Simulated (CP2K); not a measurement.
Runs of CP2K 2026.2 on EuO. The structure is cubic, space group Fm-3m (No. 225). Conventional cell: a = 5.144 Å, b = 5.144 Å, c = 5.144 Å, α = 90.00°, β = 90.00°, γ = 90.00°. Eu (site symmetry m-3m) has 6 O at 2.57 Å as nearest neighbours. Around O (site symmetry m-3m) lie 6 Eu at 2.57 Å. 

| level | potentials or basis | smearing | NGRIDS | points a segment of the path (NPOINTS) | bands added on the path | CUTOFF of the grids | pressure (GPa) | moment (μB) |
| --- | --- | --- | --- | --- | --- | --- | --- | --- |
| r2SCAN | POTENTIAL_UZH Eu GTH-SCAN-q17, O GTH-SCAN-q6; DZVP-MOLOPT-SR-GTH, DZVP-MOLOPT-SCAN-GTH basis | fermi-dirac 0.05 eV | 4 | 8 | 2 | 850 Ry | -0.4 | 7.00 |
| LDA | GTH_POTENTIALS Eu GTH-PADE-q17, O GTH-PADE-q6; DZVP-MOLOPT-SR-GTH, DZVP-MOLOPT-PBE-GTH basis | fermi-dirac 0.05 eV | 4 | 6 | 6 | 600 Ry | -7.5 | 7.00 |
| PBE | GTH_POTENTIALS Eu GTH-PBE-q17; POTENTIAL_UZH O GTH-PBE-q6; DZVP-MOLOPT-SR-GTH, DZVP-MOLOPT-PBE-GTH basis | fermi-dirac 0.1 eV | 5 | 10 | 4 | 600 Ry | 2.2 | 7.00 |
| PBEsol | GTH_POTENTIALS Eu GTH-PBE-q17; POTENTIAL_UZH O GTH-PBE-q6; DZVP-MOLOPT-SR-GTH, DZVP-MOLOPT-PBE-GTH basis | fermi-dirac 0.05 eV | 4 | 6 | 2 | 600 Ry | (a) | 7.00 |

Alike in all rows: task band structure; spin collinear, ferromagnetic start; cell as given; k mesh 9 × 9 × 9.

Problem. Fill in the values left out.

Solution. (a) -2.7.

Caveats: the basis of atomic orbitals isn't converged, which shifts pressures, moduli and gaps; a cell with one magnetic atom can't hold antiferromagnetic order, which such compounds often take; the potentials were made for another functional, which shifts forces and pressure (some runs).

Wall time of the runs with 2 atoms in the input: PBE band structure, 4.4 min; LDA band structure, 4.8 min; PBEsol band structure, 5.9 min; r2SCAN band structure, 12 min. They ran on 4 threads of Intel Xeon 6975P-C (Granite Rapids). Launch command: `OMP_NUM_THREADS=4 cp2k.psmp -i euo_bands.inp -o euo_bands.out`. This isn't a like-for-like benchmark. The hosts were shared with other jobs, which can slow a run.
